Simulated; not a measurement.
# YP: what the functional changes

Aim: hold the geometry of YP and change the functional (LDA, PBEsol, r²SCAN), with LAPW and PAW, to see how pressure and electronic structure move. Some runs scale the volume too.

Method: DFT, scalar-relativistic, functionals as named in each step.

### Step 1. Starting point

The structure is cubic, space group Fm-3m (No. 225). The conventional cell has a = 5.662 Å, b = 5.662 Å, c = 5.662 Å, α = 90.00°, β = 90.00°, γ = 90.00°. Around Y (site symmetry m-3m) lie 6 P at 2.83 Å. P (site symmetry m-3m) is surrounded by 6 Y at 2.83 Å.

As a file:

```cif
data_structure
_symmetry_space_group_name_H-M 'Fm-3m'
_symmetry_Int_Tables_number 225
_cell_length_a 5.6620
_cell_length_b 5.6620
_cell_length_c 5.6620
_cell_angle_alpha 90.000
_cell_angle_beta 90.000
_cell_angle_gamma 90.000
_cell_volume 181.51
loop_
_atom_site_label
_atom_site_type_symbol
_atom_site_symmetry_multiplicity
_atom_site_Wyckoff_symbol
_atom_site_fract_x
_atom_site_fract_y
_atom_site_fract_z
_atom_site_occupancy
Y1 Y 4 b 0.50000 0.00000 0.00000 1
P1 P 4 a 0.00000 0.00000 0.00000 1
```

The file gives the conventional cell by its symmetry; the runs use the cell typed in the input.

Atoms are numbered in the order of the input: Y1, P2.

### Step 2. LDA, LAPW

Contents of input.yaml:

```yaml
crystal:
  lattice:
    - [0.0, 2.831, 2.831]
    - [2.831, 0.0, 2.831]
    - [2.831, 2.831, 0.0]
  atoms:
    - { symbol: "Y", position: [0.5, 0.5, 0.5] }
    - { symbol: P, position: [0.0, 0.0, 0.0] }
kpoints:
  mp_grid: { grid: [10, 10, 10] }
  band_path:
    path:
      - [0.0, 0.0, 0.0]
      - [0.5, 0.0, 0.5]
      - [0.625, 0.25, 0.625]
      - [0.375, 0.375, 0.75]
      - [0.0, 0.0, 0.0]
      - [0.5, 0.5, 0.5]
      - [0.5, 0.25, 0.75]
      - [0.5, 0.0, 0.5]
    npoints: 5
scf:
  occupations: { method: fermi_dirac, width: 0.05 }
hamiltonian:
  xc: lda
  pseudopotentials: { kind: all_electron, lapw: { basis_error: 0.001 } }
output:
  forces: true
  stress: true
  eigenvalues: true
```

Launch:

```console
dft run input.yaml --threads 1 --pin off --max-ram 2048MiB --backend cpu --events-out ev --progress --plain --runs-dir out
```

What it wrote, shortened:

```text
LAPW: plane waves up to 6.734 Å⁻¹, error target 1.0e-3 eV per atom; small_component_spin mean_spin; P in spheres of 1.267 Å, 13 of its electrons in bands, Dirac shells []; Y in spheres of 1.564 Å, 27 of its electrons in bands, Dirac shells []
[...]
Pseudopotentials: kind: all_electron
Pseudopotential: Y, LAPW, valence charge 27, Koelling and Harmon's equation, gaussian nucleus
Pseudopotential: P, LAPW, valence charge 13, Koelling and Harmon's equation, gaussian nucleus
Functional definition: SPW92
[...]
Crystal: 2 atoms, lattice volume = 45.378 Å³
Basis set: ecut = 172.74978939690226 eV, 259 PW (Γ), exchange–correlation at level 2
Bands: 24, of which v1, the nominal top of the filled ones, is band 20 counted from 1 (19 counted from 0)
Symmetry: 48 space group operations
Space group: Fm-3m (ITA 225), of the structure as read, at distance tolerance 3.6e-5 Å
k-points: 47 of 1000
[...]
SCF iter   1: F=—  HF=-101299.488796 eV  |F-HF|=—  |Δ(HF+E_count)|=         —  Δρ=3.80e-2  dr2=1.34e0  ethr=3.36e-3  ⟨swp⟩=2.0  Hψ=7160  notcnv=0
[...]
the basis was enlarged: its passes take 100.0 KiB over the memory plan, 1 of 1 planned eigensolver slots
[...]
SCF iter   7: F=-101299.059275 eV  HF=-101299.059275 eV  |F-HF|=2.62e-9  |Δ(HF+E_count)|=   2.83e-7  Δρ=5.09e-6  dr2=1.35e-8  ethr=6.68e-9  ⟨swp⟩=2.1  Hψ=3383  notcnv=0
[...]
NSCF: frozen V_eff on 36 k-points
SCF converged after 7 iterations
Free energy (F): -101299.059275 eV
[...]
E sigma→0 (E₀):  -101299.058260 eV
Entropy (-TS):   -0.002030 eV (-1.015 meV/atom)
Fermi energy:    10.693076 eV
[...]
--- Forces (eV/Å), atoms counted from 1 ---
  atom   1  Y      0.00000000    -0.00000000    -0.00000000
  atom   2  P     -0.00000000     0.00000000     0.00000000
[...]
--- Stress (GPa, compression-positive) ---
       -4.755519      -0.000000      -0.000000
       -0.000000      -4.755519      -0.000000
       -0.000000      -0.000000      -4.755519
  P = ⅓ Tr σ = -4.7555 GPa (-47.555 kbar)
--- Band table (eV; the first three rows and the last of 47) ---
  k-point 0: bands = ["-269.2120", "-269.2120", "-269.2120", "-155.2901", "-134.4661", "-134.4661", "-134.4661", "-134.4552", "-134.4552", "-106.6276", "-106.6276", "-106.6276", "-31.2066", "-11.1786", "-11.1786", "-11.1786", "0.3698", "11.1427", "11.1427", "11.1427", "12.1407", [...]
[...]
```

Wall time 8.9 s (1 thread of Arm Neoverse V1, shared host); peak memory 0.28 GiB.

Read from it: pressure -4.76 GPa; no gap.

### Step 3. LDA, PAW

input.yaml, as its differences from that of step 2:

```diff
@@ -25,3 +25,3 @@
   xc: lda
-  pseudopotentials: { kind: all_electron, lapw: { basis_error: 0.001 } }
+  pseudopotentials: { kind: paw }
 output:
@@ -30 +30,2 @@
   eigenvalues: true
+  efg: { contact_densities: true }
```

Launch:

```console
dft run input.yaml --threads 1 --pin off --max-ram 2048MiB --backend cpu --events-out ev --progress --plain --runs-dir out
```

What it wrote, shortened:

```text
Y: output.efg is read without spin–orbit coupling, which moves field gradients at and beside such atoms by some per cent and up to a factor of two; PAW files take it under magnetization.noncollinear and magnetization.spin_orbit
[...]
Pseudopotentials: kind: paw
Pseudopotential: Y, paw, valence charge 11, recommended cutoff 420 eV (normal)
Pseudopotential: P, paw, valence charge 5, recommended cutoff 420 eV (normal)
Functional definition: SPW92
[...]
Crystal: 2 atoms, lattice volume = 45.378 Å³
Basis set: ecut = 420 eV, 893 PW (Γ)
Bands: 12, of which v1, the nominal top of the filled ones, is band 8 counted from 1 (7 counted from 0)
Symmetry: 48 space group operations
Space group: Fm-3m (ITA 225), of the structure as read, at distance tolerance 3.6e-5 Å
k-points: 47 of 1000
[...]
Fermi energy:    9.200002 eV
[...]
--- Forces (eV/Å), atoms counted from 1 ---
  atom   1  Y      0.00000000    -0.00000000    -0.00000000
  atom   2  P      0.00000000     0.00000000     0.00000000
[...]
--- Stress (GPa, compression-positive) ---
       -4.760856      -0.000000       0.000000
        0.000000      -4.760856       0.000000
        0.000000       0.000000      -4.760856
  P = ⅓ Tr σ = -4.7609 GPa (-47.609 kbar)
--- PAW observables at the nuclei: V_zz in 10²¹ V/m², potentials from the cell's mean, atoms counted from 1 ---
  atom   1  Y  V_zz =    -0.000000   η = 0.0000   by run symmetry: forbidden
            electrostatic potential = -5715.452792 V   contact ρ = 441923.493177 e/Å³
  atom   2  P  V_zz =    -0.000000   η = 0.0000   by run symmetry: forbidden
            electrostatic potential = -1498.056691 V   contact ρ = 15879.362079 e/Å³
--- Band table (eV; the first three rows and the last of 47) ---
  k-point 0: bands = ["-32.7004", "-12.6747", "-12.6747", "-12.6747", "-1.1236", "9.6499", "9.6499", "9.6499", "10.6472", "10.6472", "10.6472", "11.4038"]
[...]
```

Wall time 4 s (1 thread of Arm Neoverse V1, shared host); peak memory 0.35 GiB.

Result: pressure -4.76 GPa; no gap.

### Step 4. LDA, LAPW, volume × 0.96

Contents of input.yaml:

```yaml
crystal:
  lattice:
    - [0.0, 2.792738553, 2.792738553]
    - [2.792738553, 0.0, 2.792738553]
    - [2.792738553, 2.792738553, 0.0]
  atoms:
    - { symbol: "Y", position: [0.5, 0.5, 0.5] }
    - { symbol: P, position: [0.0, 0.0, 0.0] }
kpoints:
  mp_grid: { grid: [10, 10, 10] }
scf:
  occupations: { method: fermi_dirac, width: 0.05 }
hamiltonian:
  xc: lda
  pseudopotentials: { kind: all_electron, lapw: { basis_error: 0.001 } }
output:
  forces: true
  stress: true
  eigenvalues: true
```

Launch:

```console
dft run input.yaml --threads 1 --pin off --max-ram 2048MiB --backend cpu --events-out ev --progress --plain --runs-dir out
```

What it wrote, shortened:

```text
LAPW: plane waves up to 6.829 Å⁻¹, error target 1.0e-3 eV per atom; small_component_spin mean_spin; P in spheres of 1.250 Å, 13 of its electrons in bands, Dirac shells []; Y in spheres of 1.542 Å, 27 of its electrons in bands, Dirac shells []
[...]
Pseudopotentials: kind: all_electron
Pseudopotential: Y, LAPW, valence charge 27, Koelling and Harmon's equation, gaussian nucleus
Pseudopotential: P, LAPW, valence charge 13, Koelling and Harmon's equation, gaussian nucleus
Functional definition: SPW92
[...]
Crystal: 2 atoms, lattice volume = 43.563 Å³
Basis set: ecut = 177.66795747227994 eV, 259 PW (Γ), exchange–correlation at level 2
Bands: 24, of which v1, the nominal top of the filled ones, is band 20 counted from 1 (19 counted from 0)
Symmetry: 48 space group operations
Space group: Fm-3m (ITA 225), of the structure as read, at distance tolerance 3.5e-5 Å
k-points: 47 of 1000
[...]
the search or the solves at the SCF's close seem to have found levels that the self-consistency loop had missed (the run counts 1). By its estimate they hold under 1e-12 electrons; where the run keeps them, the occupations were computed again with them
SCF converged after 6 iterations
Free energy (F): -101299.094423 eV
[...]
E sigma→0 (E₀):  -101299.093354 eV
Entropy (-TS):   -0.002136 eV (-1.068 meV/atom)
Fermi energy:    11.234347 eV
[...]
--- Forces (eV/Å), atoms counted from 1 ---
  atom   1  Y     -0.00000000     0.00000000     0.00000000
  atom   2  P     -0.00000000    -0.00000000     0.00000000
[...]
--- Stress (GPa, compression-positive) ---
       -1.331176       0.000000      -0.000000
        0.000000      -1.331176      -0.000000
       -0.000000      -0.000000      -1.331176
  P = ⅓ Tr σ = -1.3312 GPa (-13.312 kbar)
--- Band table (eV; the first three rows and the last of 47) ---
[... band rows left out ...]
[...]
```

It took 7.5 s on 1 thread of Arm Neoverse V1, shared host; peak memory 0.27 GiB.

Result: pressure -1.33 GPa; no gap.

### Step 5. LDA, PAW, volume × 0.96

input.yaml, as its differences from that of step 4:

```diff
@@ -14,3 +14,3 @@
   xc: lda
-  pseudopotentials: { kind: all_electron, lapw: { basis_error: 0.001 } }
+  pseudopotentials: { kind: paw }
 output:
@@ -19 +19,6 @@
   eigenvalues: true
+  efg: { contact_densities: true }
+  write_density: true
+  write_potential: true
+  elf: true
+  volumetric_format: npy
```

Launch:

```console
dft run input.yaml --threads 1 --pin off --max-ram 2048MiB --backend cpu --events-out ev --progress --plain --runs-dir out
```

What it wrote, shortened:

```text
Y: output.efg is read without spin–orbit coupling, which moves field gradients at and beside such atoms by some per cent and up to a factor of two; PAW files take it under magnetization.noncollinear and magnetization.spin_orbit
[...]
Pseudopotentials: kind: paw
Pseudopotential: Y, paw, valence charge 11, recommended cutoff 420 eV (normal)
Pseudopotential: P, paw, valence charge 5, recommended cutoff 420 eV (normal)
Functional definition: SPW92
[...]
Crystal: 2 atoms, lattice volume = 43.563 Å³
Basis set: ecut = 420 eV, 869 PW (Γ)
Bands: 12, of which v1, the nominal top of the filled ones, is band 8 counted from 1 (7 counted from 0)
Symmetry: 48 space group operations
Space group: Fm-3m (ITA 225), of the structure as read, at distance tolerance 3.5e-5 Å
k-points: 47 of 1000
[...]
Fermi energy:    9.679371 eV
[...]
--- Forces (eV/Å), atoms counted from 1 ---
  atom   1  Y      0.00000000    -0.00000000    -0.00000000
  atom   2  P     -0.00000000    -0.00000000    -0.00000000
[...]
--- Stress (GPa, compression-positive) ---
       -1.335755       0.000000      -0.000000
       -0.000000      -1.335755      -0.000000
       -0.000000      -0.000000      -1.335755
  P = ⅓ Tr σ = -1.3358 GPa (-13.358 kbar)
--- PAW observables at the nuclei: V_zz in 10²¹ V/m², potentials from the cell's mean, atoms counted from 1 ---
  atom   1  Y  V_zz =    -0.000000   η = 0.0000   by run symmetry: forbidden
            electrostatic potential = -5716.261915 V   contact ρ = 441923.612075 e/Å³
  atom   2  P  V_zz =    -0.000000   η = 0.0000   by run symmetry: forbidden
            electrostatic potential = -1498.695431 V   contact ρ = 15879.295158 e/Å³
--- Band table (eV; the first three rows and the last of 47) ---
  k-point 0: bands = ["-32.0300", "-12.0138", "-12.0138", "-12.0138", "-0.7708", "10.1884", "10.1884", "10.1884", "11.1304", "11.1304", "11.1304", "11.9345"]
[...]
```

Run time: 3.9 s. Hardware: 1 thread of Arm Neoverse V1, shared host; peak memory 0.35 GiB.

Read from it: pressure -1.34 GPa; no gap.

### Step 6. PBEsol, LAPW

Contents of input.yaml:

```yaml
crystal:
  lattice:
    - [0.0, 2.831, 2.831]
    - [2.831, 0.0, 2.831]
    - [2.831, 2.831, 0.0]
  atoms:
    - { symbol: "Y", position: [0.5, 0.5, 0.5] }
    - { symbol: P, position: [0.0, 0.0, 0.0] }
kpoints:
  mp_grid: { grid: [10, 10, 10] }
  band_path:
    path:
      - [0.0, 0.0, 0.0]
      - [0.5, 0.0, 0.5]
      - [0.625, 0.25, 0.625]
      - [0.375, 0.375, 0.75]
      - [0.0, 0.0, 0.0]
      - [0.5, 0.5, 0.5]
      - [0.5, 0.25, 0.75]
      - [0.5, 0.0, 0.5]
    npoints: 5
scf:
  occupations: { method: fermi_dirac, width: 0.05 }
hamiltonian:
  xc: pbesol
  pseudopotentials: { kind: all_electron, lapw: { basis_error: 0.001 } }
output:
  forces: true
  stress: true
  eigenvalues: true
```

Launch:

```console
dft run input.yaml --threads 1 --pin off --max-ram 2048MiB --backend cpu --events-out ev --progress --plain --runs-dir out
```

What it wrote, shortened:

```text
LAPW: plane waves up to 6.737 Å⁻¹, error target 1.0e-3 eV per atom; small_component_spin mean_spin; P in spheres of 1.264 Å, 13 of its electrons in bands, Dirac shells []; Y in spheres of 1.567 Å, 27 of its electrons in bands, Dirac shells []
[...]
Pseudopotentials: kind: all_electron
Pseudopotential: Y, LAPW, valence charge 27, Koelling and Harmon's equation, gaussian nucleus
Pseudopotential: P, LAPW, valence charge 13, Koelling and Harmon's equation, gaussian nucleus
Functional definition: PBEsol
[...]
Crystal: 2 atoms, lattice volume = 45.378 Å³
Basis set: ecut = 172.91378473450692 eV, 259 PW (Γ), exchange–correlation at level 2
Bands: 24, of which v1, the nominal top of the filled ones, is band 20 counted from 1 (19 counted from 0)
Symmetry: 48 space group operations
Space group: Fm-3m (ITA 225), of the structure as read, at distance tolerance 3.6e-5 Å
k-points: 47 of 1000
[...]
the basis was enlarged: its passes take 218.6 KiB over the memory plan, 1 of 1 planned eigensolver slots
[...]
SCF iter   7: F=-101362.448528 eV  HF=-101362.448528 eV  |F-HF|=1.46e-9  |Δ(HF+E_count)|=   6.96e-8  Δρ=3.24e-6  dr2=3.48e-9  ethr=3.32e-10  ⟨swp⟩=2.0  Hψ=3360  notcnv=0
[...]
NSCF: frozen V_eff on 36 k-points
SCF converged after 7 iterations
Free energy (F): -101362.448528 eV
[...]
E sigma→0 (E₀):  -101362.447549 eV
Entropy (-TS):   -0.001958 eV (-0.979 meV/atom)
Fermi energy:    10.829256 eV
[...]
--- Forces (eV/Å), atoms counted from 1 ---
  atom   1  Y      0.00000000    -0.00000000    -0.00000000
  atom   2  P     -0.00000000     0.00000000    -0.00000000
[...]
--- Stress (GPa, compression-positive) ---
       -2.673562      -0.000000      -0.000000
       -0.000000      -2.673562       0.000000
       -0.000000       0.000000      -2.673562
  P = ⅓ Tr σ = -2.6736 GPa (-26.736 kbar)
--- Band table (eV; the first three rows and the last of 47) ---
[... band rows left out ...]
[...]
```

Run time: 9.2 s. Hardware: 1 thread of Arm Neoverse V1, shared host; peak memory 0.28 GiB.

Read from it: pressure -2.67 GPa; no gap.

### Step 7. PBEsol, PAW

input.yaml, as its differences from that of step 6:

```diff
@@ -25,3 +25,3 @@
   xc: pbesol
-  pseudopotentials: { kind: all_electron, lapw: { basis_error: 0.001 } }
+  pseudopotentials: { kind: paw }
 output:
@@ -30 +30,2 @@
   eigenvalues: true
+  efg: { contact_densities: true }
```

Launch:

```console
dft run input.yaml --threads 1 --pin off --max-ram 2048MiB --backend cpu --events-out ev --progress --plain --runs-dir out
```

What it wrote, shortened:

```text
Y: output.efg is read without spin–orbit coupling, which moves field gradients at and beside such atoms by some per cent and up to a factor of two; PAW files take it under magnetization.noncollinear and magnetization.spin_orbit
[...]
Pseudopotentials: kind: paw
Pseudopotential: Y, paw, valence charge 11, recommended cutoff 420 eV (normal)
Pseudopotential: P, paw, valence charge 5, recommended cutoff 420 eV (normal)
Functional definition: PBEsol
[...]
Crystal: 2 atoms, lattice volume = 45.378 Å³
Basis set: ecut = 420 eV, 893 PW (Γ), exchange–correlation on 54×54×54 points (8 copies of the dense FFT grid, shifted against one another)
Bands: 12, of which v1, the nominal top of the filled ones, is band 8 counted from 1 (7 counted from 0)
Symmetry: 48 space group operations
Space group: Fm-3m (ITA 225), of the structure as read, at distance tolerance 3.6e-5 Å
k-points: 47 of 1000
[...]
Fermi energy:    9.339243 eV
[...]
--- Forces (eV/Å), atoms counted from 1 ---
  atom   1  Y      0.00000000    -0.00000000    -0.00000000
  atom   2  P     -0.00000000    -0.00000000    -0.00000000
[...]
--- Stress (GPa, compression-positive) ---
       -2.670178      -0.000000       0.000000
       -0.000000      -2.670178       0.000000
        0.000000      -0.000000      -2.670178
  P = ⅓ Tr σ = -2.6702 GPa (-26.702 kbar)
--- PAW observables at the nuclei: V_zz in 10²¹ V/m², potentials from the cell's mean, atoms counted from 1 ---
  atom   1  Y  V_zz =    -0.000000   η = 0.0000   by run symmetry: forbidden
            electrostatic potential = -5715.151566 V   contact ρ = 443146.302516 e/Å³
  atom   2  P  V_zz =    +0.000000   η = 0.0000   by run symmetry: forbidden
            electrostatic potential = -1497.672538 V   contact ρ = 15961.475761 e/Å³
--- Band table (eV; the first three rows and the last of 47) ---
  k-point 0: bands = ["-32.5710", "-12.5280", "-12.5280", "-12.5280", "-1.0086", "9.7793", "9.7793", "9.7793", "10.8238", "10.8238", "10.8238", "11.5659"]
[...]
```

Run time: 3.7 s. Hardware: 1 thread of Arm Neoverse V1, shared host; peak memory 0.35 GiB.

Read from it: pressure -2.67 GPa; no gap.

### Step 8. PBEsol, LAPW, volume × 1.04

Contents of input.yaml:

```yaml
crystal:
  lattice:
    - [0.0, 2.8682542722, 2.8682542722]
    - [2.8682542722, 0.0, 2.8682542722]
    - [2.8682542722, 2.8682542722, 0.0]
  atoms:
    - { symbol: "Y", position: [0.5, 0.5, 0.5] }
    - { symbol: P, position: [0.0, 0.0, 0.0] }
kpoints:
  mp_grid: { grid: [10, 10, 10] }
scf:
  occupations: { method: fermi_dirac, width: 0.05 }
hamiltonian:
  xc: pbesol
  pseudopotentials: { kind: all_electron, lapw: { basis_error: 0.001 } }
output:
  forces: true
  stress: true
  eigenvalues: true
```

Launch:

```console
dft run input.yaml --threads 1 --pin off --max-ram 2048MiB --backend cpu --events-out ev --progress --plain --runs-dir out
```

What it wrote, shortened:

```text
LAPW: plane waves up to 6.646 Å⁻¹, error target 1.0e-3 eV per atom; small_component_spin mean_spin; P in spheres of 1.281 Å, 13 of its electrons in bands, Dirac shells []; Y in spheres of 1.587 Å, 27 of its electrons in bands, Dirac shells []
[...]
Pseudopotentials: kind: all_electron
Pseudopotential: Y, LAPW, valence charge 27, Koelling and Harmon's equation, gaussian nucleus
Pseudopotential: P, LAPW, valence charge 13, Koelling and Harmon's equation, gaussian nucleus
Functional definition: PBEsol
[...]
Crystal: 2 atoms, lattice volume = 47.194 Å³
Basis set: ecut = 168.27389512633056 eV, 259 PW (Γ), exchange–correlation at level 2
Bands: 24, of which v1, the nominal top of the filled ones, is band 20 counted from 1 (19 counted from 0)
Symmetry: 48 space group operations
Space group: Fm-3m (ITA 225), of the structure as read, at distance tolerance 3.6e-5 Å
k-points: 47 of 1000
[...]
the basis was enlarged: its passes take 238.5 KiB over the memory plan, 1 of 1 planned eigensolver slots
[...]
SCF iter   7: F=-101362.401085 eV  HF=-101362.401085 eV  |F-HF|=5.82e-10  |Δ(HF+E_count)|=   2.17e-7  Δρ=5.27e-6  dr2=1.55e-8  ethr=1.06e-8  ⟨swp⟩=2.0  Hψ=3428  notcnv=0
[...]
SCF converged after 7 iterations
Free energy (F): -101362.401085 eV
[...]
E sigma→0 (E₀):  -101362.400263 eV
Entropy (-TS):   -0.001643 eV (-0.821 meV/atom)
Fermi energy:    10.320252 eV
[...]
--- Forces (eV/Å), atoms counted from 1 ---
  atom   1  Y     -0.00000000     0.00000000    -0.00000000
  atom   2  P     -0.00000000     0.00000000     0.00000000
[...]
--- Stress (GPa, compression-positive) ---
       -5.605626      -0.000000      -0.000000
       -0.000000      -5.605626       0.000000
       -0.000000       0.000000      -5.605626
  P = ⅓ Tr σ = -5.6056 GPa (-56.056 kbar)
--- Band table (eV; the first three rows and the last of 47) ---
[... band rows left out ...]
[...]
```

Wall time 7.2 s (1 thread of Arm Neoverse V1, shared host); peak memory 0.28 GiB.

Result: pressure -5.61 GPa; no gap.

(Continued in part 2 of 2.)
